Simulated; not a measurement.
Task: a relaxation driven by ASE of Mg2TeS, space group R3m, with the Python package of the program (0.2.0). Give the script and its output. Settings (first run): r2SCAN, PAW, the default cutoff (500 eV here), 4×4×4 k-points, Fermi-Dirac smearing of 0.1 eV.

```xyz
4
Lattice="2.1548 1.2441 7.0815 -2.1548 1.2441 7.0815 0.0000 -2.4881 7.0815" Properties=species:S:1:pos:R:3 pbc="T T T"
Mg    0.0000    0.0000   21.0475
Mg    0.0000    0.0000   10.8359
Te    0.0000    0.0000    2.6151
S     0.0000    0.0000   13.3016
```

The script, `ase_relax_mg2tes.py`:
```python
import warnings

import dft as az
from ase import Atoms
from ase.calculators.calculator import Calculator, all_changes
from ase.filters import FrechetCellFilter
from ase.optimize import FIRE
from ase.units import GPa
import numpy as np

XC = 'r2scan'
FILLING = 'fermi_dirac'
KMESH = (4, 4, 4)


class PlaneWaves(Calculator):
    implemented_properties = ['energy', 'free_energy', 'forces', 'stress']

    def calculate(self, atoms=None, properties=('energy',), system_changes=all_changes):
        super().calculate(atoms, properties, system_changes)
        bare = self.atoms.copy()
        bare.set_constraint()
        bare.set_momenta(None)
        job = (
            az.Crystal.from_ase(bare).calculation()
            .functional(XC)
            .occupations(FILLING)
            .kpoints(*KMESH)
            .forces()
            .stress()
        )
        report = job.run().report
        self.results['free_energy'] = report['lagrangian_ev']
        self.results['energy'] = report.get('lagrangian_sigma0_ev', report['lagrangian_ev'])
        self.results['forces'] = np.array(report['forces_ev_ang'])
        s = -np.array(report['stress_gpa']) * GPa  # ASE counts tension as positive
        self.results['stress'] = s[[0, 1, 2, 1, 0, 0], [0, 1, 2, 2, 2, 1]]

warnings.simplefilter('ignore')
atoms = Atoms(
    ['Mg', 'Mg', 'Te', 'S'],
    cell=[(2.15477, 1.244057, 7.08151), (-2.15477, 1.244057, 7.08151), (0.0, -2.488114, 7.08151)],
    scaled_positions=[
        (0.990724, 0.990724, 0.990724),
        (0.510055, 0.510055, 0.510055),
        (0.123097, 0.123097, 0.123097),
        (0.626121, 0.626121, 0.626121),
    ],
    pbc=True,
)
atoms.calc = PlaneWaves()
before = atoms.get_potential_energy(), atoms.get_volume()
target = FrechetCellFilter(atoms)
optimiser = FIRE(target, logfile=None)


def tell():
    fmax = np.linalg.norm(target.get_forces(), axis=1).max()
    print(f'step {optimiser.nsteps:2d}  E = {atoms.get_potential_energy():.5f} eV  fmax = {fmax:.4f}  V = {atoms.get_volume():.3f} A^3')


optimiser.attach(tell)
met = optimiser.run(fmax=0.02, steps=20)
print('threshold met:', bool(met), ' energy gained:', round(before[0] - atoms.get_potential_energy(), 5), 'eV')
print('cell lengths and angles:', np.round(atoms.cell.cellpar(), 3))
print(np.round(atoms.get_scaled_positions(), 4))
```

```console
$ python ase_relax_mg2tes.py
step  0  E = -11758.55197 eV  fmax = 0.1825  V = 113.899 A^3
step  1  E = -11758.55273 eV  fmax = 0.1707  V = 113.763 A^3
step  2  E = -11758.55408 eV  fmax = 0.1479  V = 113.499 A^3
step  3  E = -11758.55568 eV  fmax = 0.1154  V = 113.125 A^3
step  4  E = -11758.55713 eV  fmax = 0.0754  V = 112.663 A^3
step  5  E = -11758.55808 eV  fmax = 0.0344  V = 112.144 A^3
step  6  E = -11758.55833 eV  fmax = 0.0358  V = 111.605 A^3
step  7  E = -11758.55834 eV  fmax = 0.0349  V = 111.606 A^3
step  8  E = -11758.55835 eV  fmax = 0.0332  V = 111.608 A^3
step  9  E = -11758.55837 eV  fmax = 0.0308  V = 111.612 A^3
step 10  E = -11758.55838 eV  fmax = 0.0276  V = 111.616 A^3
step 11  E = -11758.55840 eV  fmax = 0.0238  V = 111.622 A^3
step 12  E = -11758.55842 eV  fmax = 0.0195  V = 111.628 A^3
threshold met: True  energy gained: 0.00645 eV
cell lengths and angles: [ 7.451  7.451  7.451 33.4   33.4   33.4  ]
[[0.9909 0.9909 0.9909]
 [0.5101 0.5101 0.5101]
 [0.123  0.123  0.123 ]
 [0.626  0.626  0.626 ]]
```

Notes:
- Absolute energies stand on the zero of these potentials, so only differences at equal settings mean something. A total without «per atom» is that of the whole cell that was run.
- The k-point mesh is coarse, and energy and stress weren't tested for convergence.
- This cell is a computed structure, which may not be the phase found in nature.
- The whole script took 2.4 min on 1 thread of Arm Neoverse V1, with other jobs on the host, peak memory 0.7 GiB.
